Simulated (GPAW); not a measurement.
PdAu3:

```
Au Pd
1.0
     4.07108    0.00000    0.00000
     0.00000    4.07108    0.00000
     0.00000    0.00000    4.07108
Au Pd
3 1
Direct
  0.50000 0.50000 0.00000
  0.50000 0.00000 0.50000
  0.00000 0.50000 0.50000
  0.00000 0.00000 0.00000
```

The cell comes from a database or a generator and needn't be the stable form of this composition.

| Item | Value |
| --- | --- |
| Program | GPAW 26.7.0 |
| Task | relaxation of cell and atoms |
| Functional | PBEsol |
| Dispersion | D4 |
| Potentials or basis | PAW data sets generated in the run's folder for this functional |
| Cutoff | 600 eV |
| Basis | pw |
| k mesh | 7 × 7 × 7 |
| Occupations | fermi-dirac, width 0.05 eV |
| Spin | no spin polarisation |

At the start: pressure -6.3 GPa; volume 16.87 Å³/atom.

How do energy, volume and symmetry change on relaxing?

Over 4 steps the energy falls by 11.8 meV/atom and the volume is 16.28 Å³/atom (-3.5 %); space group Pm-3m (No. 221, to 0.05 Å).

The path:
```tsv
step	energy change (eV)	largest force (eV/Å)	pressure (GPa)	volume (Å³)
1	0.0000	0.0000	-6.27	67.47
2	-0.0168	0.0000	-5.13	67.00
3	-0.0472	0.0000	0.41	64.98
4	-0.0474	0.0000	-0.02	65.12
```

Final structure:
```xyz
4
Lattice="4.0231 0.0000 0.0000 0.0000 4.0231 0.0000 0.0000 0.0000 4.0231" Properties=species:S:1:pos:R:3 pbc="T T T"
Au    2.0116    2.0116    0.0000
Au    2.0116    0.0000    2.0116
Au    0.0000    2.0116    2.0116
Pd    0.0000    0.0000    0.0000
```

Caveat: with these Cu and Au data sets, volumes or pressures lay over 1.5 % or 2 GPa off other programs in two to four cells of ten; the real-space grid changes only in steps as the cell moves; pairwise dispersion overbinds metals, which lowers pressure and volume.

Time and hardware: the PBEsol+D4 cell relaxation behind this (4 atoms in its input) took 2.1 min of wall time on one thread of Arm Neoverse V2. The host was shared with other jobs.
